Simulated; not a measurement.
## LiCrS$_{2}$ (P-3m1) under several functionals

Plane-wave DFT with scalar-relativistic PAW potentials. The same structure was relaxed (cell and atoms, symmetry kept) in separate runs at each level. Spin is collinear.

| level | cutoff (eV) | k mesh | V (Å³/atom) | a (Å) | c (Å) | gap (eV) | B0 (GPa) | largest moment (μB) |
| --- | --- | --- | --- | --- | --- | --- | --- | --- |
| PBE+D3(BJ) | 420 | 9×9×6 | 15.045 | 3.454 | 5.824 | 0.59 | – | 2.65 |
| r2SCAN | 500 | 9×9×6 | 15.855 | 3.496 | 5.991 | 1.60 | 66 | 2.78 |
| PBE | 420 | 12×12×6 | 15.880 | 3.503 | 5.977 | 0.75 | – | 2.69 |

**Question.** Where does PBEsol (420 eV, k mesh 9×9×6) fall?

**Answer.** V (Å³/atom) 15.224, a (Å) 3.455, c (Å) 5.891, gap (eV) 0.46, largest moment (μB) 2.64. Its volume is between those of PBE+D3(BJ) and r2SCAN. The usual order of volumes, PBEsol < PBE, holds here (15.224, 15.880 Å³/atom). As a rule PBEsol, built on the gradient expansion of slowly varying densities, lies between LDA and PBE; PBE's stronger gradient term for exchange weakens bonds. Adding D3 to PBE changes the volume by -5.3 %; the term is attractive, so it pulls cells in. In ionic crystals its C6 for cations, set by coordination number and not by charge, is often too large, so it can pull in too far. r2SCAN lies 0.2 % under PBE in volume. Each gap belongs to its own cell, so it mixes the functional's effect with that of the volume; gaps are the least found on the k mesh or on a band path.

The state reached may not be the lowest one. An odd mesh misses points on the zone edge, so a gap read on it can be too wide. The cell holds one magnetic atom, so it can only be ferromagnetic; an antiferromagnetic order may lie lower.

Wall-clock times with 4 atoms in the input, where recorded: PBE+D3(BJ) cell relaxation, 55 s; PBE cell relaxation, 55 s; PBEsol cell relaxation, 56 s; r2SCAN fixed-volume relaxation (4 runs), 63 to 75 s each; r2SCAN cell relaxation, 2 min. They ran on one thread of Arm Neoverse V1 or Intel Xeon Platinum 8559C (Emerald Rapids). This isn't a like-for-like benchmark. The hosts were shared with other jobs. The program was a development build.
